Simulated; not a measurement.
Rough cost of magnetic runs on GdTe (Fm-3m), 2 threads of Arm Neoverse V1, on a shared host.

```
Gd Te
1.0
     0.00000   -3.11293    3.11293
     0.00000    3.11293    3.11293
    -6.22586    0.00000    0.00000
Gd Te
2 2
Direct
  0.00000 0.00000 0.00000
  0.50000 0.50000 0.50000
  0.00000 0.00000 0.50000
  0.50000 0.50000 0.00000
```

```json
{"run": "PAW: parallel moments", "functional, mesh": "PBE, 8×8×6", "k points solved": "60", "bands": "50", "iterations": "11", "wall time (s)": "44", "peak memory (GiB)": "0.75"}
{"run": "PAW: start Gd1↑ Gd2↓", "functional, mesh": "PBE, 8×8×6", "k points solved": "60", "bands": "50", "iterations": "14", "wall time (s)": "55", "peak memory (GiB)": "0.77"}
{"run": "LAPW: parallel moments", "functional, mesh": "PBE, 8×8×6", "k points solved": "60", "bands": "78", "iterations": "15", "wall time (s)": "180", "peak memory (GiB)": "1.3"}
{"run": "LAPW: start Gd1↑ Gd2↓", "functional, mesh": "PBE, 8×8×6", "k points solved": "60", "bands": "78", "iterations": "15", "wall time (s)": "100", "peak memory (GiB)": "1.3"}
{"run": "PAW: no spin polarisation", "functional, mesh": "PBE, 8×8×6", "k points solved": "60", "bands": "46", "iterations": "52", "wall time (s)": "92", "peak memory (GiB)": "0.66"}
```

(1) Roughly how much dearer is an iteration by LAPW than by PAW among the runs with the first row's mesh and spin treatment (collinear)?

Runs with the default search for lower states can spend part of their time in further cycles.

Without U a semilocal functional puts the f levels too near the Fermi level, which can change moments and the order of magnetic states; site and cell moments are spin moments. Spin–orbit coupling is left out although heavy atoms are present. With open f shells a run can end in a state that isn't the lowest. The state reached may lie above the lowest one, so it isn't offered as the ground state.

Answers

(1) About 2.4 times (medians of wall time over iterations; times from a shared host are rough).
